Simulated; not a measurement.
Crystal: EuGe3Ir.

```xyz
5
Lattice="-2.2362 2.2362 5.0674 2.2362 -2.2362 5.0674 2.2362 2.2362 -5.0674" Properties=species:S:1:pos:R:3 pbc="T T T"
Ir    0.0000    0.0000    3.5240
Eu    0.0000    0.0000    0.0036
Ge    0.0000    0.0000    5.9226
Ge    0.0000    2.2362    2.4838
Ge    2.2362    0.0000    2.4838
```

The cell is a database's computed one.

Base run:

| Quantity | Value |
| --- | --- |
| Program | unnamed code |
| Functional | LDA |
| Potentials or basis | built-in PAW |
| Cutoff | 420 eV |
| Density cutoff | 1680 eV |
| k mesh | 6 × 6 × 6 |
| Occupations | fermi-dirac, width 0.05 eV |
| Spin | non-collinear spin, ferromagnetic start, spin-orbit coupling |
| Starting moments | [[0.424, 0.424, 0.0], [4.95, 4.95, 0.0], [0.0, 0.0, 0.0], [0.0, 0.0, 0.0], [0.0, 0.0, 0.0]] μB |

Its results: band gap on the k mesh none (metal or under the smearing width); pressure -7.5 GPa; net moment 6.69 μB per cell; largest force 0.187 eV/Å.

Task: The run is repeated on the same cell with these changes: functional from LDA to r2SCAN; cutoff from 420 eV to 500 eV; density cutoff from 1680 eV to 2000 eV; moments at the start from [0.42, 0.42, 0.0, 4.95, 4.95, 0.0, 0.0,  to [0.6, 0.0, 0.0, 7.0, 0.0, 0.0, 0.0, 0.0,. What comes out?

Result: Band gap on the k mesh none (metal or under the smearing width); pressure -2.9 GPa; net moment 6.76 μB per cell; largest force 0.150 eV/Å.

Caveats: without U or exact exchange the f levels are misplaced, which can close gaps and shift moments and volumes; the PAW data sets come from PBE, with cores solved anew for the run's functional, which leaves a small shift of forces and pressure; the magnetic or orbital state may not be the lowest (some runs).

Not every run made on this cell is shown here.

Wall-clock times with 5 atoms in the input: LDA band structure with spin-orbit coupling, 4.8 min on 2 threads of Intel Xeon 6975P-C (Granite Rapids); r2SCAN band structure with spin-orbit coupling, 18 min on 2 threads of Arm Neoverse V2. Launch command: `dft run input.yaml --threads 2 --pin off --max-ram 5632MiB --backend cpu --events-out ev --progress --plain --runs-dir out`. The times give a sense of scale, and aren't a controlled comparison. The hosts were shared, and the program was a development build.
